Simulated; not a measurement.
## How fast does Na move in LiCl?

Theory: DFT PBE, scalar-relativistic, plane waves, PAW. Settings: 420 eV cutoff, 2×2×2 k-mesh, Gaussian smearing of 0.02 eV, no spin polarisation.

Host crystal, relaxed:

```
Li Cl
1.0
     0.00000    2.57447    2.57447
     2.57447    0.00000    2.57447
     2.57447    2.57447    0.00000
Li Cl
1 1
Direct
  0.00000 0.00000 0.00000
  0.50000 0.50000 0.50000
```

In a supercell of 16 host sites with charge +1, interstitial Na hops to an equivalent place, moving 2.53 Å. Climbing-image nudged elastic band at fixed cell; the order of the saddle wasn't checked, and the small cell leaves errors of about a tenth of an eV.

```tsv
image	path (Å)	E − E(0) (eV)
0	0.00	0.000
1	0.59	0.052
2	1.17	0.213
3	1.76	0.364
4	2.35	0.213
5	2.93	0.052
6	3.52	0.000
```

Problem. What are the barriers forward and back, and what attempt frequency does the shape suggest?

Solution. Forward 0.36 eV, back 0.36 eV, the ends being level. For a sinusoidal profile E_b sin²(πx/l), with the Na atom alone moving, ν = (1/l)√(E_b/2m) = 3.5×10¹² s⁻¹, within an order of magnitude of the customary 10¹³ s⁻¹; a true prefactor needs the vibrations at the minimum and at the saddle.

Problem. With ν = 10¹³ s⁻¹, give the forward jump rate along this one path, the wait 1/k for that jump, the diffusivity D ≈ l²k and the distance √(Dt) covered in an hour at 300, 600 and 1000 K, taking the host as solid throughout.

Solution. k = ν exp(−E_b/k_BT):
```tsv
T (K)	k (1/s)	wait (s)	D (cm²/s)	√(Dt) in 1 h (nm)
300	7.7×10⁶	1.3×10⁻⁷	4.9×10⁻⁹	4.2×10⁴
600	8.8×10⁹	1.1×10⁻¹⁰	5.6×10⁻⁶	1.4×10⁶
1000	1.5×10¹¹	6.8×10⁻¹²	9.4×10⁻⁵	5.8×10⁶
```

D = l²k holds for six equivalent jumps in three dimensions (z l²k/6) and is a scale otherwise. Long-range transport needs a connected net of such jumps, and traps slow it. D is that of an interstitial already there. An error of 0.1 eV in the barrier changes k by a factor of 48 at 300 K and 3.2 at 1000 K.

Cost: 1 run of about 2.5 core-minutes, on Arm Neoverse V2 (shared hosts).